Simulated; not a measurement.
# Gradients around a point defect in ZnSe with Cl replacing Se

Defect: Cl replacing Se, cell charge +1, 54 atoms; a supercell of ZnSe (zinc blende type, F-43m) built from a COD entry, with the ions relaxed around the defect (PBE).

Space group F-43m (No. 216); a = 17.0028 Å.

| site | Wyckoff | site symmetry | x | y | z |
| --- | --- | --- | --- | --- | --- |
| Zn1 | 16e | .3m | 0.4110 | 0.0890 | 0.4110 |
| Zn3 | 24g | 2.mm | 0.7500 | 0.0838 | 0.7500 |
| Zn5 | 48h | ..m | 0.7514 | 0.9170 | 0.5830 |
| Zn14 | 4d | -43m | 0.7500 | 0.7500 | 0.7500 |
| Zn18 | 16e | .3m | 0.0834 | 0.5834 | 0.9166 |
| Cl | 4a | -43m | 0.5000 | 0.0000 | 0.5000 |
| Se29 | 48h | ..m | 0.6667 | 0.9988 | 0.6667 |
| Se32 | 16e | .3m | 0.8332 | 0.8332 | 0.6668 |
| Se36 | 16e | .3m | 0.1666 | 0.6666 | 0.8334 |
| Se42 | 24f | 2.mm | 0.0000 | 0.6662 | 0.0000 |

One atom of each set is listed; the run and its k-mesh use a cell of 54 atoms with edges of 12.02, 12.02, 12.02 Å.

Method: Kohn–Sham DFT, PBE, plane waves and PAW (field gradients read without the response of the frozen cores, which leaves them typically 4 to 6 % off), scalar-relativistic, 420 eV cutoff, Γ-centred 3×3×3 k-points, Fermi–Dirac smearing 0.01 eV, cell charge +1.

C_Q = eQV_zz/h, which is 24.18 MHz for Q = 1 b and V_zz = 10²¹ V/m²; η = (V_xx − V_yy)/V_zz.

Moments used: Q(35Cl) = -81.12 mb; Q(67Zn) = 122.0 mb. A dash for C_Q marks nuclei without such a moment.

Q: List the sites by distance from the defect with their parameters.

A: The run is not spin-polarised.

```tsv
site	atoms alike	distance (Å)	V_zz (10²¹ V/m²)	η	C_Q (MHz)
Cl	1	0.00	0.00	–	0
Zn1	4	2.62	8.34	0.00	24.6
Se29	12	4.01	2.74	0.20	–
Zn5	12	4.72	-0.57	0.91	-1.68
Se42	6	5.68	0.51	0.19	–
Zn3	6	6.18	-0.54	0.89	-1.59
Se36	4	6.94	-0.47	0.00	–
Se32	4	6.94	-0.20	0.00	–
Zn18	4	7.36	-0.045	0.00	-0.133
Zn14	1	7.36	0.00	–	0
```

In the pure host every site is cubic and has no gradient, so all of these come from the defect and its images; values under about 0.05 can also be noise of the relaxation.

The impurity has 4 Zn at 2.62 Å.

The defect repeats with the cell of 54 atoms, so it feels its images. Zn3, Se36, Se32, Zn18 and Zn14 lie about as near to a second image as to the first, so V_zz and η there (zeros too) aren't those beside a lone defect. The relaxation keeps the site symmetry -43m of the start, so the impurity can't leave its site; a start off the site could end lower. A uniform background compensates the cell's charge. Where η is near 1 the sign of V_zz means little.

The run behind this (54 atoms in its input) took 5.5 min of wall time on 4 threads of Intel Xeon Platinum 8259CL (Skylake/Cascade Lake), with a peak memory of 5.5 GiB. The command was `dft run input.yaml --threads 4 --pin off --max-ram 8192MiB --backend cpu --events-out ev --progress --plain --runs-dir out`. The machine was shared, and the program was a development build.
